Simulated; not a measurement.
CaC2: what symmetry allows forces and stress to be

```yaml
crystal:
  lattice:
    - [-1.85844, 2.40058, 2.53984]
    - [1.85844, -2.45965, 2.59369]
    - [1.85844, 2.45965, -2.59369]
  atoms:
    - { symbol: Ca, position: [0.00180, 0.01924, 0.98256] }
    - { symbol: C, position: [0.39412, 0.51686, 0.87726] }
    - { symbol: C, position: [0.60408, 0.46390, 0.14018] }
```

The calculation used DFT PBEsol, scalar-relativistic, plane waves, PAW.

Cutoff 420 eV; k points 10×10×10 on the computed 3-atom cell (Γ-centred); Gaussian smearing, width 0.02 eV; no spin polarisation.

This distorted cell has space group Cm, with 2 operations.

**Question.** Without a calculation: in which directions can each atom feel a force?

**Answer.** A force must be left unchanged by every operation that keeps its atom in place, so it lies in the space that those operations leave fixed. Atoms that the group maps onto each other feel forces of one size.
| atom | site symmetry | operations at the site | equivalent to atom | allowed force (Cartesian) |
| --- | --- | --- | --- | --- |
| Ca1 | m | 2 | 1 | in the plane normal to (1.00, 0.00, 0.00) |
| C2 | m | 2 | 2 | in the plane normal to (1.00, 0.00, 0.00) |
| C3 | m | 2 | 3 | in the plane normal to (1.00, 0.00, 0.00) |

That leaves 6 independent force components of 9, tied by 2 conditions that the forces sum to zero, so 4 remain. A relaxation in this cell that keeps the symmetry moves the atoms in these directions alone.

**Question.** And the stress tensor?

**Answer.** It must be invariant under the point group, which leaves 4 independent components: xz, xy vanish.

**Question.** Do the computed values obey this?

**Answer.** Yes. Forces (eV/Å):
```
Ca1  0.000  0.309 -0.919
C2   0.000  3.379 -1.004
C3   0.000 -3.688  1.923
```

Stress (GPa, compression positive, xx yy zz yz xz xy): 2.09 -15.12 6.91 3.74 0.00 0.00. The program imposes the same operations on density, forces and stress, so this confirms the analysis and is no independent test of the calculation.

Run time: the PBEsol single point behind this (3 atoms in its input) took 37 s on one thread (processor not recorded). Command: `dft run input.yaml --threads 1 --pin off --max-ram 1331MiB --backend cpu --events-out ev --progress --plain --runs-dir out`. The program was a development build.
